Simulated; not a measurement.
# Charge transition levels of the Ca on the Sn site in SnO₂, term by term

Method: DFT PBE, scalar-relativistic, plane waves, PAW. Run with 420 eV cutoff, 2×2×2 k-mesh, shifted by half a step, Gaussian smearing of 0.01 eV, collinear spin in charge -1 alone.

Host crystal, relaxed:

```
CELL_PARAMETERS angstrom
4.82719 0.00000 0.00000
0.00000 4.82719 0.00000
0.00000 0.00000 3.23815
ATOMIC_POSITIONS crystal
Sn 0.50000 0.50000 0.50000
Sn 0.00000 0.00000 0.00000
O 0.19342 0.80658 0.50000
O 0.80658 0.19342 0.50000
O 0.30658 0.30658 0.00000
O 0.69342 0.69342 0.00000
```

The Ca on the Sn site was set at (0.500, 0.500, 0.500) of the host cell, in a supercell of 48 sites (604 Å³), relaxed at fixed cell in each charge q. The host's Kohn–Sham gap is 0.68 eV and its static dielectric constant 13.0 (mean). For each charge: the supercell's free energy over the neutral one with q electrons exchanged at the valence band top, F(q) − F(0) + qE_v; the image-charge term; and the term that aligns the potential far from the defect with the host's.

```
 q F(q) − F(0) + qE_v (eV) image charge (eV) alignment (eV)
 0                    0.000              0.000           0.000
-1                   -0.450              0.191           0.162
-2                   -0.681              0.763           0.130
```

Question: Add the terms and find the levels between neighbouring charges, ε(q/q′) = [A(q′) − A(q)]/(q − q′), with and without the two corrections.

Answer: A(q): 0.000 eV for 0, -0.098 eV for -1, 0.212 eV for -2.
| level | corrected (eV over E_v) | uncorrected (eV) |
| --- | --- | --- |
| (0/-1) | -0.10 | -0.45 |
| (-1/-2) | 0.31 | -0.23 |

As a check, a point charge in a simple cubic cell of this volume has q²αe²/(2εL) = 0.186 q² eV (e² = 14.40 eV Å, α = 2.837, L = 8.45 Å); the shape of the real cell and the anisotropy of ε can change it somewhat. The term grows as q², so it pushes donor levels down and acceptor levels up. The program doubts the alignment for q = -1, -2, so levels beside it are uncertain by about that term.

Question: Which of these charges is lowest with the Fermi level at the valence band top, at mid-gap and at the conduction band bottom?

Answer: The line A(q) + qE_F that lies lowest gives the charge: -1 at E_F = 0.00 eV, -2 at E_F = 0.34 eV, -2 at E_F = 0.68 eV. (0/-1) falls outside this Kohn–Sham gap, so the change of charge isn't reached within it; the real gap is usually wider and may hold a localised level, while a level that comes from a carrier in the host's bands only marks the band edge and moves with it. In charge -1 the cell has partly filled levels, from a carrier spread over the host's bands, a defect level that the small cell broadens into a band, or a degenerate defect level that the symmetric start can't split, so the levels beside it are doubtful. In charge 0 the extra carrier may sit in the host's bands, sampled away from their edge; a term of -0.09 eV would put the level beside it at that edge (it also undoes corrections that don't apply to a spread carrier) and isn't included above. Charges beyond those computed could lie lower near the band edges.

Question: The neutral defect forms at 1.55 eV with atoms taken from and returned to the elements. What are the formation energies at those three Fermi levels, and what share of sites would hold the defect at 1200 K with E_F at mid-gap, if the host still stood at that temperature?

Answer: E_f = E_f(0) + A(q) + qE_F = 1.45, 1.08, 0.40 eV. In the dilute limit the share is exp(−E_f/k_BT) = exp(−1.080/0.1034) = 2.9×10⁻⁵, leaving out degeneracy and vibrational entropy. Both elements stand at their elemental potentials, a limit that the host or competing compounds often put out of reach. The small cell and the narrow Kohn–Sham gap leave errors of tenths of an eV or more, which change the share by orders of magnitude.

2 further runs of this set didn't finish or converge.

Time and hardware: 7 of the runs behind this took 4 s to 4.8 min of wall time each (median 39 s), on 1 to 4 threads of AMD EPYC 7R43 (Zen 3) or Intel Xeon 6975P-C (Granite Rapids), where recorded. For example: PBE single point, 5.1 s on 4 threads; PBE relaxation (3 runs), 1.8 to 4.8 min each on 4 threads. Launch command of the longest: `dft run input.yaml --threads 4 --pin off --max-ram 6144MiB --backend cpu --events-out ev --progress --plain --runs-dir out`. The times give a sense of scale, and aren't a controlled comparison. Some machines were shared with other jobs. The program was a development build.
